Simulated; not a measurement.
The system is GaAs.

```
As Ga
1.0
     3.99359    0.00000    0.00000
    -1.99680    3.45855    0.00000
     0.00000    0.00000    6.58611
As Ga
2 2
Direct
  0.66667 0.33333 0.87402
  0.33333 0.66667 0.37402
  0.66667 0.33333 0.49998
  0.33333 0.66667 0.99998
```

Measurements of this composition are mostly on another form, of space group No. 216.

| Property | Result |
| --- | --- |
| Program | unnamed code |
| Task | relaxation of cell and atoms |
| Functional | BHLYP |
| Potentials or basis | built-in PAW |
| Cutoff | 420 eV (not typed: the program's choice for these potentials) |
| k mesh | 4 × 4 × 2 |
| Occupations | fermi-dirac, width 0.05 eV |
| Spin | no spin polarisation |

At the start: volume 22.74 Å³/atom.

Q: Where does the relaxation end?

A: It ends after 5 steps and the volume is 23.23 Å³/atom (+2.1 %); space group P6_3mc (No. 186, to 0.05 Å).

Step by step:
```tsv
step	energy change (eV)	largest force (eV/Å)	volume (Å³)
1	0.0000	0.0176	90.97
2	-0.0088	0.0549	92.86
3	-0.0097	0.0050	92.95
4	-0.0097	0.0029	92.90
5	-0.0110	0.0029	92.90
```

Final structure:
```yaml
crystal:
  lattice:
    - [4.03013, 0.00000, 0.00000]
    - [-2.01506, 3.49019, 0.00000]
    - [0.00000, 0.00000, 6.60462]
  atoms:
    - { symbol: As, position: [0.66667, 0.33333, 0.87430] }
    - { symbol: As, position: [0.33333, 0.66667, 0.37430] }
    - { symbol: Ga, position: [0.66667, 0.33333, 0.49970] }
    - { symbol: Ga, position: [0.33333, 0.66667, 0.99970] }
```

Caveat: the k mesh is coarse (spacing up to 0.48 Å⁻¹), so the values aren't converged, least of all with exact exchange; the plane-wave basis is chosen anew once the cell has moved, so the energies of steps on either side of that aren't comparable; the PAW data sets come from PBE, with cores solved anew for the run's functional, which leaves a small shift of forces and pressure.

Time and hardware: the BHLYP cell relaxation behind this (4 atoms in its input) needed 95 s (wall time) on 2 threads of Arm Neoverse V2, with a peak memory of 1 GiB. Launch command: `dft run input.yaml --threads 2 --pin off --max-ram 5632MiB --backend cpu --events-out ev --progress --plain --runs-dir out`. The host was shared with other jobs. The program was a development build.
